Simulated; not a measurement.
# What a change of settings does to a run on InRh

The cell is the one relaxed in the Materials Project (mp-899), not relaxed further here; entries there can be hypothetical. The listed cell was then made from it by scaling, straining or moving an atom.

First run: DFT, r2SCAN, PAW with the program's default frozen-core files, scalar-relativistic.

Command: `dft run input.yaml --threads 1 --pin off --max-ram 2048MiB --backend cpu --events-out ev --progress --plain --runs-dir out` The run took about 7.8 s on 1 thread of a shared machine.

```yaml
crystal:
  lattice:
    - [3.2422617221, 0.0, 0.0]
    - [0.0, 3.2422617221, 0.0]
    - [0.0, 0.0, 3.145481843]
  atoms:
    - { symbol: In, position: [0.0, 0.0, 0.0] }
    - { symbol: Rh, position: [0.5, 0.5, 0.5] }
kpoints:
  mp_grid: { grid: [11, 11, 11] }
scf:
  occupations: { method: fermi_dirac, width: 0.03 }
hamiltonian:
  xc: r2scan
  pseudopotentials: { kind: paw }
output:
  forces: true
  stress: true
  eigenvalues: true
  efg: { contact_densities: true }
```

Result: converged; pressure -0.87 GPa; no gap on the k mesh; 6 SCF iterations.

No spin–orbit coupling, which matters for the heavy atoms here.

The input is then changed:

```diff
@@ -8,5 +8,5 @@
     - { symbol: Rh, position: [0.5, 0.5, 0.5] }
 kpoints:
-  mp_grid: { grid: [11, 11, 11] }
+  mp_grid: { grid: [4, 4, 4] }
 scf:
   occupations: { method: fermi_dirac, width: 0.03 }
```

Problem. What does the second run give?

Solution. It converged; energy at zero smearing +21.6 meV/atom from the first run; pressure -0.08 GPa; no gap on the k mesh; 7 SCF iterations.

The results part of its log:

```
SCF 1 converged in 7 iterations: F = -12028.080941 eV  dr2 = 8.71e-9
  greatest PAW one-centre occupation: 1.001 electrons in one spin orbital (limit 2), on the Rh atom at site 1 (counted from 0), in its partial waves of l = 1
SCF converged after 7 iterations
Free energy (F): -12028.080941 eV
Harris-Foulkes:  -12028.080941 eV  (|F-HF|=6.71e-9)
Internal energy: -12028.075031 eV  (E = F + TS)
E sigma→0 (E₀):  -12028.077986 eV
Entropy (-TS):   -0.005910 eV (-2.955 meV/atom)
Fermi energy:    17.740708 eV
--- Per-component energies (eV) ---
  E_band       = -104.804315
  E_kinetic    = 822.263641
  E_local      = -2646.812912  (includes V_loc(G=0)·N_el)
  E_nonlocal   = 726.887083
  E_hartree    = 989.784200
  E_xc         = -418.554875
  E_vxc        = -422.380575  (∫ρ·V_xc dr)
  E_paw        = -7792.289154  (= ΣΔE_a)
  E_vpaw       = -593.239787  (= ΣTr[D̂ρ^β])
  E_aug_tail   = 0.000653  (compensation charges beyond the density's cutoff)
  E_vtau       = 28.904261  (kinetic-family band-sum trace: ∫τ·v_τ [+ j·A + Jᵃ·Aᵃ] dr)
  E_ewald      = -3709.949254
  E_core_change = 0.595586  (= ΣΔE_core)
  E_smearing   = -0.005910  (= −TS)
  E_closure    = 0.000000  (closes the sum)
  Σ components = -12028.080941   (vs F -12028.080941, Δ=0.00e0)
--- Forces (eV/Å), atoms counted from 1 ---
  atom   1  In     0.00000000     0.00000000     0.00000000
  atom   2  Rh     0.00000000     0.00000000     0.00000000
  max |Σ_I F_I| component: 1.03e-28 eV/Å
--- Stress (GPa, compression-positive) ---
       -0.337603       0.000000       0.000000
        0.000000      -0.337603       0.000000
        0.000000       0.000000       0.421564
  P = ⅓ Tr σ = -0.0845 GPa (-0.845 kbar)
--- PAW observables at the nuclei: V_zz in 10²¹ V/m², potentials from the cell's mean, atoms counted from 1 ---
  atom   1  In V_zz =    +0.679488   η = 0.0000   by run symmetry: allowed
            electrostatic potential = -7948.823448 V   contact ρ = 1132258.403791 e/Å³
  atom   2  Rh V_zz =    -0.639406   η = 0.0000   by run symmetry: allowed
            electrostatic potential = -7026.791973 V   contact ρ = 789305.611419 e/Å³
--- Band table (eV; the first three rows and the last of 18) ---
  k-point 0: bands = ["-62.5596", "-29.6868", "-29.6868", "-29.6827", "2.1790", "2.2399", "2.7035", "2.7266", "2.7266", "7.0921", "14.3210", "14.3738", "16.4622", "16.5528", "16.5528", "22.4260", "22.4260", "23.3585", "29.1342"]
  k-point 1: bands = ["-62.5569", "-29.7263", "-29.6835", "-29.6835", "2.2842", "2.4281", "2.6481", "2.6481", "2.7278", "8.2316", "14.2858", "14.3990", "15.6695", "15.6695", "16.4084", "19.4960", "24.6713", "24.6713", "28.8858"]
  k-point 2: bands = ["-62.5542", "-29.7696", "-29.6802", "-29.6802", "2.3290", "2.5711", "2.5711", "2.6747", "2.7523", "11.3010", "11.5139", "14.4253", "15.0263", "15.0263", "16.3542", "18.1712", "28.1328", "29.0688", "29.0688"]
  k-point 17: bands = ["-62.5476", "-29.7571", "-29.7347", "-29.7347", "2.3850", "2.3850", "2.4234", "2.9654", "2.9949", "12.8935", "12.8935", "12.9123", "17.3054", "17.4474", "18.4546", "22.2458", "22.2458", "22.2487", "23.4196"]
```
